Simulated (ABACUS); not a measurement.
A run of ABACUS 3.10.1:

The input INPUT:

```
INPUT_PARAMETERS
suffix              Cu3Pd
calculation         scf
basis_type          pw
pseudo_dir          ./
symmetry            1
dft_functional      pbe
ecutwfc             92
pseudo_rcut         7
nspin               1
nbands              46
ks_solver           dav
smearing_method     fd
smearing_sigma      0.00367493
scf_thr             1e-08
scf_nmax            100
mixing_type         broyden
mixing_beta         0.7
cal_force           1
cal_stress          1
kpar                4
```

STRU

```
ATOMIC_SPECIES
Pd 106.4200 Pd.upf
Cu 63.5460 Cu.upf

LATTICE_CONSTANT
1.8897261246

LATTICE_VECTORS
3.6900000000 0.0000000000 0.0000000000
0.0000000000 3.6900000000 0.0000000000
0.0000000000 0.0000000000 3.6900000000

ATOMIC_POSITIONS
Direct

Pd
0.0
1
0.0000000000 0.0000000000 0.0000000000 1 1 1

Cu
0.0
3
0.5000000000 0.5000000000 0.0000000000 1 1 1
0.5000000000 0.0000000000 0.5000000000 1 1 1
0.0000000000 0.5000000000 0.5000000000 1 1 1
```

The input KPT:

```
K_POINTS
0
Gamma
5 5 5 0 0 0
```

Potentials or basis: PseudoDojo NC SR 0.4.1 PBE standard, plane waves.

Run with:

```bash
$ OMP_NUM_THREADS=1 mpirun -np 4 abacus > log
```

Hardware: 4 MPI ranks on AMD EPYC 7571, on a shared host.

How long does it take, and how much memory?

It took 37 s on 4 MPI ranks on AMD EPYC 7571 (shared host), peak memory 0.52 GiB a rank. Counts: scf iterations 9, k points 10, bands 46, ranks 4.
